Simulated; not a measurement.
KSbO₃ — Sb-123 NMR of the central transition

Cell: a computed structure from the Materials Project (it need not be an observed phase).

Space group Fd-3m:1 (No. 227); a = 10.6287 Å.

| site | Wyckoff | site symmetry | x | y | z |
| --- | --- | --- | --- | --- | --- |
| K | 16c | .-3m | 0.3750 | 0.6250 | 0.8750 |
| Sb | 16d | .-3m | 0.3750 | 0.1250 | 0.8750 |
| O | 48f | 2.mm | 0.2500 | 0.2500 | 0.9458 |

One atom of each set is listed; the run and its k-mesh use a cell of 20 atoms with edges of 7.52, 7.52, 7.52 Å.

Method: Kohn–Sham DFT, PBE, plane waves and PAW, scalar-relativistic, 420 eV cutoff, Γ-centred 4×4×4 k-points, Fermi–Dirac smearing 0.02 eV.

Sb-123 has I = 7/2 and Q = -692.0 mb (Pyykkö 2018); at 28.2 T its Larmor frequency is ν₀ = 156.6 MHz (from the bare nuclear moment; shielding lowers the observed one by a per cent or two). Only the quadrupole interaction is simulated: positions count from each site's isotropic chemical shift, and shift anisotropy, dipolar and J coupling are left out.

Task: What does the Sb-123 spectrum (static powder) show for each site?

Result: 

```json
{"site": "Sb", "first shell": "6 O at 2.02 Å", "C_Q (MHz)": "36.1", "η": "0.00", "P_Q (MHz)": "36.1", "δ_QIS (ppm)": "-135", "breadth (kHz)": "110"}
```

δ_QIS = −(ν_Q²/30ν₀²)[I(I+1) − 3/4](1 + η²/3) × 10⁶ ppm with ν_Q = 3|C_Q|/[2I(2I−1)]; it falls as 1/B₀² in ppm, and the breadth as 1/B₀ in kHz.

An axis of threefold or higher order runs through Sb, so V_zz lies along it and η is zero.

Without spin–orbit coupling (the program notes it for Sb) the gradients can shift by some per cent, and by up to a factor of two, as the program warns. With these PAW files V_zz is typically within 2 to 3 % of all-electron values, but misses above 10 % occur on Sb.

Hardware: 1 thread of Intel Xeon Platinum 8375C CPU @ 2.90GHz (Ice Lake) (x86_64; 16 cores open to the job, memory cap 2.5 GiB, no GPU), a shared host with a load of 0.6 a core. Wall time 25 s, CPU time 25 s, peak memory 0.78 GiB.
